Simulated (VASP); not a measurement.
ZrO2 in VASP: the effect of functional

Crystal: ZrO2.

```
CELL_PARAMETERS angstrom
5.26000 0.00000 0.00000
0.00000 5.06800 0.00000
0.00000 0.00000 5.07700
ATOMIC_POSITIONS crystal
Zr 0.53000 0.73300 0.25000
Zr 0.47000 0.26700 0.75000
Zr 0.03000 0.26700 0.25000
Zr 0.97000 0.73300 0.75000
O 0.72900 0.46300 0.50000
O 0.27100 0.53700 0.00000
O 0.22900 0.53700 0.50000
O 0.77100 0.46300 0.00000
O 0.86100 0.93200 0.39400
O 0.13900 0.06800 0.89400
O 0.36100 0.06800 0.39400
O 0.63900 0.93200 0.89400
```

Measurements of this composition are mostly on another form, of space group No. 14.

Alike in all runs:

| Item | Value |
| --- | --- |
| Program | VASP 6.6.1 |
| Task | band structure |
| Cutoff | 520 eV |
| k mesh | 4 × 4 × 4 |
| Occupations | fermi-dirac, width 0.05 eV |
| Spin | no spin polarisation |

| functional | potentials or basis | gap on the mesh (eV) | pressure (GPa) | largest force (eV/Å) |
| --- | --- | --- | --- | --- |
| LDA | VASP PAW LDA potentials, release 64 (Zr_sv, O) | 3.76 | -5.6 | 0.20 |
| PBE | VASP PAW PBE potentials, release 64 (Zr_sv, O) | 3.87 | 6.5 | 0.23 |
| PBEsol | VASP PAW PBE potentials, release 64 (Zr_sv, O) | 3.81 | -0.5 | 0.21 |
| RPBE | VASP PAW PBE potentials, release 64 (Zr_sv, O) | ? | ? | ? |
| revPBE | VASP PAW PBE potentials, release 64 (Zr_sv, O) | 3.90 | 9.8 | 0.24 |
| BLYP | VASP PAW PBE potentials, release 64 (Zr_sv, O) | 3.91 | 13.7 | 0.26 |

What does the run with functional RPBE give?

gap on the mesh 3.91 eV; pressure 11.0 GPa; largest force 0.25 eV/Å.

Caveats: the PAW data sets were made with another functional, which shifts forces and pressure a little (some runs).

Wall time of the runs with 12 atoms in the input: BLYP band structure, 15 min; RPBE band structure, 15 min; PBEsol band structure, 16 min; LDA band structure, 17 min; PBE band structure, 18 min; revPBE band structure, 18 min. They ran on one MPI rank of Intel Xeon Platinum 8488C (Sapphire Rapids). Launch command: `mpirun -np 1 vasp_std > vasp.out`. The times give a sense of scale, and aren't a controlled comparison. The hosts were shared, so the times are rough.
